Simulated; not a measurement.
# Sn2Ir (Fm-3m): a series of runs

One crystal, Sn2Ir, is run at these levels: LDA, PBEsol, r2SCAN, PBE; tasks: band structure.

Program: an electronic-structure code. These are calculated values, not measurements. Logs are shortened: lines on timing, memory, paths and dates and some standing lists are left out, and cuts for length are marked.

## (1) The crystal as given

It takes space group Fm-3m (No. 225, cubic). The conventional cell has a = 6.338 Å, b = 6.338 Å, c = 6.338 Å, α = 90.00°, β = 90.00°, γ = 90.00°. Ir (site symmetry m-3m) has 8 Sn at 2.74 Å as nearest neighbours. Around Sn (site symmetry -43m) lie 4 Ir at 2.74 Å.

## (2) Band structure, LDA

input.yaml reads:

```yaml
crystal:
  lattice:
    - [0.0, 3.169, 3.169]
    - [3.169, 0.0, 3.169]
    - [3.169, 3.169, 0.0]
  atoms:
    - { symbol: Ir, position: [0.0, 0.0, 0.0] }
    - { symbol: Sn, position: [0.75, 0.75, 0.75] }
    - { symbol: Sn, position: [0.25, 0.25, 0.25] }
hamiltonian:
  xc: lda
  pseudopotentials: { kind: paw }
kpoints:
  mp_grid: { grid: [4, 4, 4] }
  band_path:
    path:
      - [[0.0, 0.0, 0.0], [0.5, 0.0, 0.5], [0.5, 0.25, 0.75], [0.375, 0.375, 0.75], [0.0, 0.0, 0.0], [0.5, 0.5, 0.5], [0.625, 0.25, 0.625], [0.5, 0.25, 0.75], [0.5, 0.5, 0.5], [0.375, 0.375, 0.75]]
      - [[0.625, 0.25, 0.625], [0.5, 0.0, 0.5]]
    npoints: 14
scf:
  occupations: { method: fermi_dirac, width: 0.05 }
  n_extra_bands: 7
output:
  forces: true
  stress: true
  eigenvalues: true
  fatbands: true
```

Potentials or basis: built-in PAW.

On the command line:

```
$ dft run input.yaml --threads 2 --pin off --max-ram 5632MiB --backend cpu --events-out ev --progress --plain --runs-dir out
```

Output:

```text
Warning: RAYON_NUM_THREADS=2 ignored (pool sized by the plan → 2); use --threads N
scf.n_extra_bands = 7 over 23 filled bands (N_el = 45.0): the run solves 30 bands
Engine: dft, aarch64-unknown-linux-gnu
Pseudopotentials: kind: paw
Pseudopotential: Ir, paw, valence charge 17, recommended cutoff 420 eV (normal), Ir.paw
Pseudopotential: Sn, paw, valence charge 14, recommended cutoff 420 eV (normal), Sn.paw
Functional definition: SPW92
  exchange = slater_x
  correlation = pw_c
Crystal: 3 atoms, lattice volume = 63.650 Å³
Basis set: ecut = 420 eV, 1243 PW (Γ)
Bands: 30, of which v1, the nominal top of the filled ones, is band 23 counted from 1 (22 counted from 0)
Symmetry: 48 space group operations
Space group: Fm-3m (ITA 225), of the structure as read, at distance tolerance 4.0e-5 Å
k-points: 8 of 64
Non-local potential: Ir, projectors of the file, l = 0: 3, l = 1: 2, l = 2: 2, l = 3: 1
Non-local potential: Sn, projectors of the file, l = 0: 2, l = 1: 2, l = 2: 2, l = 3: 2
PAW form: soft (Blöchl's): semilocal exchange-correlation on the pseudo side does not see the compensation charge
PAW frozen core: Ir, regenerated for the run's functional, and the local potential with it (the file was generated under x = pbe(κ = 0.804, μ = 0.2195149727645171), c = pbe(β = 0.06672455060314922))
PAW frozen core: Sn, regenerated for the run's functional, and the local potential with it (the file was generated under x = pbe(κ = 0.804, μ = 0.2195149727645171), c = pbe(β = 0.06672455060314922))
PAW one-centre angular grid: Ir, 590 points (default); XC on 64 Gauss nodes
PAW one-centre angular grid: Sn, 590 points (default); XC on 64 Gauss nodes
Initial density: superposition of atomic densities (neutral atoms: chi_scale 0, normalization atom), corrected by the library's trained network
Initial wavefunctions: pseudopotential atomic-orbital guess
Functional: x = slater, c = lda
SCF iter   1: F=—  HF=-23423.278035 eV  |F-HF|=—  |Δ(HF+E_count)|=         —  Δρ=6.94e-3  dr2=1.29e-2  ethr=1.77e-3  ⟨swp⟩=6.2  Hψ=1046  notcnv=0  defer=1
preconditioner: auto → LDOS  [insulator: Δε(μ)=0.134 eV  Ē_g=18.669 eV  σ=0.050 eV  W_gap=0.58  n_scr=14 (ndim 8)  ℏωp=28.3 eV  f_vac=0.036  D(μ)=3.10/eV (n_scr^D=26)  ε∞_Penn≈3.3  β→1.0]
SCF iter   2: F=—  HF=-23423.276190 eV  |F-HF|=—  |Δ(HF+E_count)|=   1.85e-3  Δρ=3.48e-3  dr2=6.93e-3  ethr=2.87e-5  ⟨swp⟩=2.0  Hψ=496  notcnv=0  defer=16
SCF iter   3: F=—  HF=-23423.272162 eV  |F-HF|=—  |Δ(HF+E_count)|=   4.03e-3  Δρ=5.95e-4  dr2=1.67e-4  ethr=1.54e-5  ⟨swp⟩=2.0  Hψ=416  notcnv=0  defer=16
SCF iter   4: F=—  HF=-23423.272140 eV  |F-HF|=—  |Δ(HF+E_count)|=   2.14e-5  Δρ=9.98e-5  dr2=9.57e-6  ethr=3.72e-7  ⟨swp⟩=2.4  Hψ=338  notcnv=0  defer=16
SCF iter   5: F=—  HF=-23423.272137 eV  |F-HF|=—  |Δ(HF+E_count)|=   2.82e-6  Δρ=3.01e-5  dr2=8.16e-7  ethr=2.13e-8  ⟨swp⟩=2.1  Hψ=360  notcnv=0  defer=16
SCF iter   6: F=-23423.272137 eV  HF=-23423.272137 eV  |F-HF|=5.09e-11  |Δ(HF+E_count)|=   1.50e-7  Δρ=7.26e-6  dr2=1.79e-8  ethr=2.22e-10  ⟨swp⟩=9.0  Hψ=1260  notcnv=0
SCF 1 converged in 6 iterations: F = -23423.272137 eV  dr2 = 1.79e-8
NSCF: frozen V_eff on 142 k-points
SCF converged after 6 iterations
Free energy (F): -23423.272137 eV
Harris-Foulkes:  -23423.272137 eV  (|F-HF|=5.09e-11)
Internal energy: -23423.246911 eV  (E = F + TS)
E sigma→0 (E₀):  -23423.259524 eV
Entropy (-TS):   -0.025226 eV (-8.409 meV/atom)
Fermi energy:    14.504760 eV
--- Per-component energies (eV) ---
  E_band       = -316.493213
  E_kinetic    = 1005.139242
  E_local      = -3273.536154  (includes V_loc(G=0)·N_el)
  E_nonlocal   = 26.515185
  E_hartree    = 1691.608330
  E_xc         = -1024.530726
  E_vxc        = -497.828165  (∫ρ·V_xc dr)
  E_paw        = -16950.337998  (= ΣΔE_a)
  E_vpaw       = -959.998081  (= ΣTr[D̂ρ^β])
  E_aug_tail   = 0.000050  (compensation charges beyond the density's cutoff)
  E_ewald      = -4899.366238
  E_core_change = 1.261399  (= ΣΔE_core)
  E_smearing   = -0.025226  (= −TS)
  E_closure    = -0.000000  (closes the sum)
  Σ components = -23423.272137   (vs F -23423.272137, Δ=0.00e0)
--- Forces (eV/Å), atoms counted from 1 ---
  atom   1  Ir    -0.00000000    -0.00000000     0.00000000
  atom   2  Sn     0.00000000     0.00000000    -0.00000000
  atom   3  Sn     0.00000000     0.00000000    -0.00000000
  max |Σ_I F_I| component: 3.93e-17 eV/Å
--- Stress (GPa, compression-positive) ---
       -2.991170      -0.000000       0.000000
       -0.000000      -2.991170      -0.000000
        0.000000       0.000000      -2.991170
  P = ⅓ Tr σ = -2.9912 GPa (-29.912 kbar)
--- Band table (eV; the first three rows and the last of 8) ---
  k-point 0: bands = ["-77.1706", "-34.0274", "-34.0274", "-34.0274", "-7.0010", "-7.0010", "-6.8806", "-6.8806", "-6.8806", "-6.7196", "-6.7196", "-6.7196", "-6.5840", "-6.5840", "2.8538", "10.0496", "10.0496", "10.0496", "12.0646", "12.3268", "12.3268", "18.0565", "18.0565", "18.0565", "18.3710", "18.3710", "18.3710", "19.0792", "19.0792", "19.0792"]
  k-point 1: bands = ["-77.1706", "-34.0281", "-34.0274", "-34.0274", "-6.9409", "-6.9409", "-6.8703", "-6.8565", "-6.8565", "-6.7419", "-6.7419", "-6.7375", "-6.6470", "-6.6470", "3.6110", "8.1778", "10.3861", "10.3861", "12.1543", "12.1543", "13.3524", "14.5976", "15.9491", "15.9491", "17.5517", "18.6088", "18.6088", "20.0793", "21.1236", "21.1236"]
  k-point 2: bands = ["-77.1706", "-34.0287", "-34.0275", "-34.0275", "-6.8217", "-6.8050", "-6.8050", "-6.7986", "-6.7986", "-6.7973", "-6.7973", "-6.7947", "-6.7863", "-6.7863", "5.2188", "6.2189", "10.6619", "10.6619", "11.5521", "12.3956", "12.3956", "14.4180", "14.4180", "15.6945", "16.9655", "18.6207", "18.6207", "23.2801", "23.3610", "23.3610"]
  k-point 7: bands = ["-77.1706", "-34.0283", "-34.0283", "-34.0276", "-6.9057", "-6.9057", "-6.8676", "-6.8450", "-6.7945", "-6.7945", "-6.7629", "-6.7437", "-6.6856", "-6.6856", "6.6670", "6.6670", "8.7672", "9.5862", "11.9479", "11.9479", "11.9739", "12.4463", "13.6512", "17.8006", "17.8006", "19.9318", "20.3682", "21.5547", "24.0090", "25.3980"]
```

Run time: 5.9 s. Hardware: 2 threads of Arm Neoverse V1, shared host; peak memory 0.36 GiB.

What came out:

```yaml
Free_energy: -23423.2721 eV
Pressure: -3.0 GPa
Band_gap_on_the_k_mesh: none (metal or under the smearing width)
```

Levels at the corners of the path, in eV from the Fermi level:
```
point  band 20  band 21  band 22  band 23  band 24  band 25  band 26  band 27
    Γ    -2.18    -2.18     3.55     3.55     3.55     3.87     3.87     3.87
    X    -2.55    -2.55    -2.22    -2.02     1.19     3.31     8.06     8.06
    W    -2.56    -2.53    -2.06    -0.85     3.30     3.30     5.43     5.86
    K    -2.77    -2.25    -1.57    -1.22     1.79     4.65     5.51     5.95
    Γ    -2.18    -2.18     3.55     3.55     3.55     3.87     3.87     3.87
    L    -2.11    -2.11    -0.09    -0.09     1.19     2.46     4.12     4.12
    U    -2.77    -2.25    -1.57    -1.22     1.79     4.65     5.51     5.95
    W    -2.56    -2.53    -2.06    -0.85     3.30     3.30     5.43     5.86
    L    -2.11    -2.11    -0.09    -0.09     1.19     2.46     4.12     4.12
    K    -2.77    -2.25    -1.57    -1.22     1.79     4.65     5.51     5.95
    U    -2.77    -2.25    -1.57    -1.22     1.79     4.65     5.51     5.95
    X    -2.55    -2.55    -2.22    -2.02     1.19     3.31     8.06     8.06
```

Caveat: the k mesh is coarse (spacing up to 0.43 Å⁻¹), so the values aren't converged; spin-orbit coupling is left out, which moves the levels of the heavy elements; the PAW data sets come from PBE, with cores solved anew for the run's functional, which leaves a small shift of forces and pressure.

## (3) Band structure, PBEsol

Changes to input.yaml since step 2:

```diff
@@ -10,3 +10,3 @@
 hamiltonian:
-  xc: lda
+  xc: pbesol
   pseudopotentials: { kind: paw }
@@ -26,2 +26,2 @@
   eigenvalues: true
-  fatbands: true
+  fatbands: false
```

Potentials or basis: built-in PAW.

On the command line:

```
$ dft run input.yaml --threads 2 --pin off --max-ram 5632MiB --backend cpu --events-out ev --progress --plain --runs-dir out
```

Output:

```text
Warning: RAYON_NUM_THREADS=2 ignored (pool sized by the plan → 2); use --threads N
scf.n_extra_bands = 7 over 23 filled bands (N_el = 45.0): the run solves 30 bands
[... 4 set-up lines as earlier in the session ...]
Functional definition: PBEsol
[... 53 lines left out ...]
  atom   2  Sn     0.00000000    -0.00000000     0.00000000
  atom   3  Sn     0.00000000    -0.00000000    -0.00000000
  max |Σ_I F_I| component: 1.30e-16 eV/Å
--- Stress (GPa, compression-positive) ---
       -0.687672       0.000000      -0.000000
       -0.000000      -0.687672      -0.000000
       -0.000000      -0.000000      -0.687672
  P = ⅓ Tr σ = -0.6877 GPa (-6.877 kbar)
--- Band table (eV; the first three rows and the last of 8) ---
  k-point 0: bands = ["-76.9262", "-33.8352", "-33.8352", "-33.8352", "-6.8488", "-6.8488", "-6.7296", "-6.7296", "-6.7296", "-6.5691", "-6.5691", "-6.5691", "-6.4335", "-6.4335", "3.0577", "10.2255", "10.2255", "10.2255", "12.4116", "12.4886", "12.4886", "18.2460", "18.2460", "18.2460", "18.5721", "18.5721", "18.5721", "19.2062", "19.2062", "19.2062"]
  k-point 1: bands = ["-76.9262", "-33.8359", "-33.8353", "-33.8353", "-6.7890", "-6.7890", "-6.7193", "-6.7056", "-6.7056", "-6.5913", "-6.5913", "-6.5870", "-6.4962", "-6.4962", "3.8168", "8.4008", "10.5616", "10.5616", "12.3165", "12.3165", "13.5556", "14.8596", "16.1216", "16.1216", "17.7696", "18.8045", "18.8045", "20.2829", "21.2559", "21.2559"]
  k-point 2: bands = ["-76.9261", "-33.8366", "-33.8353", "-33.8353", "-6.6709", "-6.6542", "-6.6542", "-6.6475", "-6.6475", "-6.6459", "-6.6459", "-6.6439", "-6.6354", "-6.6354", "5.4307", "6.4373", "10.8338", "10.8338", "11.7388", "12.5651", "12.5651", "14.5836", "14.5836", "15.9200", "17.2373", "18.8107", "18.8107", "23.4773", "23.4919", "23.4919"]
  k-point 7: bands = ["-76.9261", "-33.8361", "-33.8361", "-33.8355", "-6.7538", "-6.7538", "-6.7166", "-6.6941", "-6.6438", "-6.6438", "-6.6123", "-6.5931", "-6.5347", "-6.5347", "6.9014", "6.9014", "8.9306", "9.7369", "12.1253", "12.1253", "12.1580", "12.6125", "13.8205", "18.0262", "18.0262", "20.1129", "20.4997", "21.8251", "24.3099", "25.5275"]
```

bands.tsv:

```text
# k_distance	band_0	band_1	band_2	band_3	band_4	band_5	band_6	band_7	band_8	band_9	band_10	band_11	band_12	band_13	band_14	band_15	band_16	band_17	band_18	band_19	band_20	band_21	band_22	band_23	band_24	band_25	band_26	band_27	band_28	band_29
[... 160 lines left out ...]
6.338645	-91.628299	-48.538932	-48.537661	-48.537658	-21.528937	-21.472245	-21.415603	-21.351223	-21.351196	-21.341164	-21.341095	-21.298071	-21.258098	-21.141358	-8.303333	-7.024096	-6.487767	-3.027433	-3.007410	-2.562824	-2.560214	-2.234286	-2.042218	1.239914	3.274589	8.068201	8.085529	8.348095	9.417920	10.779259
6.363680	-91.628299	-48.538934	-48.537659	-48.537659	-21.529221	-21.472441	-21.415512	-21.351287	-21.351287	-21.341020	-21.341020	-21.298209	-21.257955	-21.141016	-8.304673	-7.020790	-6.490398	-3.005609	-3.005609	-2.561686	-2.561686	-2.253664	-2.047428	1.234964	3.268933	8.125799	8.125799	8.310366	9.372605	10.905050
```

It took 4.2 s on 2 threads of Arm Neoverse V1, shared host; peak memory 0.37 GiB.

Results:

- Free energy: -23699.4151 eV
- Pressure: -0.7 GPa
- Band gap on the k mesh: none (metal or under the smearing width)

Levels at the corners of the path, in eV from the Fermi level:
| point | band 21 | band 22 | band 23 | band 24 | band 25 | band 26 |
| --- | --- | --- | --- | --- | --- | --- |
| Γ | -2.21 | 3.54 | 3.54 | 3.54 | 3.87 | 3.87 |
| X | -2.56 | -2.25 | -2.05 | 1.23 | 3.27 | 8.13 |
| W | -2.54 | -2.09 | -0.88 | 3.32 | 3.32 | 5.41 |
| K | -2.26 | -1.59 | -1.25 | 1.82 | 4.61 | 5.56 |
| Γ | -2.21 | 3.54 | 3.54 | 3.54 | 3.87 | 3.87 |
| L | -2.14 | -0.12 | -0.12 | 1.22 | 2.54 | 4.11 |
| U | -2.26 | -1.59 | -1.25 | 1.82 | 4.61 | 5.56 |
| W | -2.54 | -2.09 | -0.88 | 3.32 | 3.32 | 5.41 |
| L | -2.14 | -0.12 | -0.12 | 1.22 | 2.54 | 4.11 |
| K | -2.26 | -1.59 | -1.25 | 1.82 | 4.61 | 5.56 |
| U | -2.26 | -1.59 | -1.25 | 1.82 | 4.61 | 5.56 |
| X | -2.56 | -2.25 | -2.05 | 1.23 | 3.27 | 8.13 |

Caveat: the k mesh is coarse (spacing up to 0.43 Å⁻¹), so the values aren't converged; spin-orbit coupling is left out, which moves the levels of the heavy elements; the PAW data sets come from PBE, with cores solved anew for the run's functional, which leaves a small shift of forces and pressure.

## (4) Band structure, r2SCAN

Changes to input.yaml since step 3:

```diff
@@ -10,3 +10,3 @@
 hamiltonian:
-  xc: pbesol
+  xc: r2scan
   pseudopotentials: { kind: paw }
@@ -27 +27,5 @@
   fatbands: false
+  write_density: true
+  write_potential: true
+  elf: true
+  volumetric_format: npy
```

On the command line:

```
$ dft run input.yaml --threads 2 --pin off --max-ram 5632MiB --backend cpu --events-out ev --progress --plain --runs-dir out
```

It took 8.5 s on 2 threads of Arm Neoverse V1, shared host; peak memory 0.53 GiB.

The run converged. Its results:

```
Free energy            : -24026.8656 eV
Pressure               : 0.5 GPa
Band gap on the k mesh : none (metal or under the smearing width)
```

Levels at the corners of the path, in eV from the Fermi level:
| point | band 20 | band 21 | band 22 | band 23 | band 24 | band 25 | band 26 | band 27 |
| --- | --- | --- | --- | --- | --- | --- | --- | --- |
| Γ | -2.40 | -2.00 | 3.71 | 3.71 | 3.71 | 4.10 | 4.10 | 4.10 |
| X | -2.67 | -2.67 | -2.41 | -2.21 | 1.44 | 3.54 | 8.69 | 8.69 |
| W | -2.70 | -2.66 | -2.25 | -0.97 | 3.60 | 3.60 | 5.75 | 6.16 |
| K | -2.92 | -2.36 | -1.71 | -1.36 | 2.05 | 4.93 | 6.03 | 6.28 |
| Γ | -2.40 | -2.00 | 3.71 | 3.71 | 3.71 | 4.10 | 4.10 | 4.10 |
| L | -2.28 | -2.28 | -0.16 | -0.16 | 1.54 | 2.86 | 4.37 | 4.37 |
| U | -2.92 | -2.36 | -1.71 | -1.36 | 2.05 | 4.93 | 6.03 | 6.28 |
| W | -2.70 | -2.66 | -2.25 | -0.97 | 3.60 | 3.60 | 5.75 | 6.16 |
| L | -2.28 | -2.28 | -0.16 | -0.16 | 1.54 | 2.86 | 4.37 | 4.37 |
| K | -2.92 | -2.36 | -1.71 | -1.36 | 2.05 | 4.93 | 6.03 | 6.28 |
| U | -2.92 | -2.36 | -1.71 | -1.36 | 2.05 | 4.93 | 6.03 | 6.28 |
| X | -2.67 | -2.67 | -2.41 | -2.21 | 1.44 | 3.54 | 8.69 | 8.69 |

Caveat: the k mesh is coarse (spacing up to 0.43 Å⁻¹), so the values aren't converged; spin-orbit coupling is left out, which moves the levels of the heavy elements; the PAW data sets come from PBE, with cores solved anew for the run's functional, which leaves a small shift of forces and pressure.

## (5) Band structure, PBE

Changes to input.yaml since step 4:

```diff
@@ -10,6 +10,6 @@
 hamiltonian:
-  xc: r2scan
+  xc: pbe
   pseudopotentials: { kind: paw }
 kpoints:
-  mp_grid: { grid: [4, 4, 4] }
+  mp_grid: { grid: [7, 7, 7] }
   band_path:
@@ -27,5 +27 @@
   fatbands: false
-  write_density: true
-  write_potential: true
-  elf: true
-  volumetric_format: npy
```

On the command line:

```
$ dft run input.yaml --threads 2 --pin off --max-ram 5632MiB --backend cpu --events-out ev --progress --plain --runs-dir out
```

Run time: 3.3 s. Hardware: 2 threads of Arm Neoverse V2, shared host; peak memory 0.38 GiB.

The run converged. Its results:

```
Free energy            : -23984.5029 eV
Pressure               : 5.3 GPa
Band gap on the k mesh : none (metal or under the smearing width)
```

Levels at the corners of the path, in eV from the Fermi level:
```csv
point,band 21,band 22,band 23,band 24,band 25,band 26
Γ,-2.15,3.63,3.63,3.63,3.95,3.95
X,-2.48,-2.18,-1.98,1.33,3.40,8.23
W,-2.46,-2.02,-0.81,3.42,3.42,5.50
K,-2.18,-1.52,-1.18,1.92,4.73,5.66
Γ,-2.15,3.63,3.63,3.63,3.95,3.95
L,-2.07,-0.04,-0.04,1.35,2.64,4.20
U,-2.18,-1.52,-1.18,1.92,4.73,5.66
W,-2.46,-2.02,-0.81,3.42,3.42,5.50
L,-2.07,-0.04,-0.04,1.35,2.64,4.20
K,-2.18,-1.52,-1.18,1.92,4.73,5.66
U,-2.18,-1.52,-1.18,1.92,4.73,5.66
X,-2.48,-2.18,-1.98,1.33,3.40,8.23
```

Caveat: spin-orbit coupling is left out, which moves the levels of the heavy elements.

## (6) The runs side by side

| level | k mesh | cutoff (eV) | mesh quality | gap on the mesh (eV) | pressure (GPa) |
| --- | --- | --- | --- | --- | --- |
| LDA | 4 × 4 × 4 | 420 | coarse | none | -3.0 |
| PBEsol | 4 × 4 × 4 | 420 | coarse | none | -0.7 |
| r2SCAN | 4 × 4 × 4 | 500 | coarse | none | 0.5 |
| PBE | 7 × 7 × 7 | 420 | not flagged | none | 5.3 |

Alike in all rows: task band structure; potentials or basis built-in PAW; no spin polarisation; cell as given; smearing fermi-dirac 0.05 eV.

Caveats: some runs use coarse meshes; spin-orbit coupling is left out, which moves the levels of the heavy elements; the PAW data sets come from PBE, with cores solved anew for the run's functional, which leaves a small shift of forces and pressure (some runs).

Absolute energies hang on the potentials; compare differences alone.
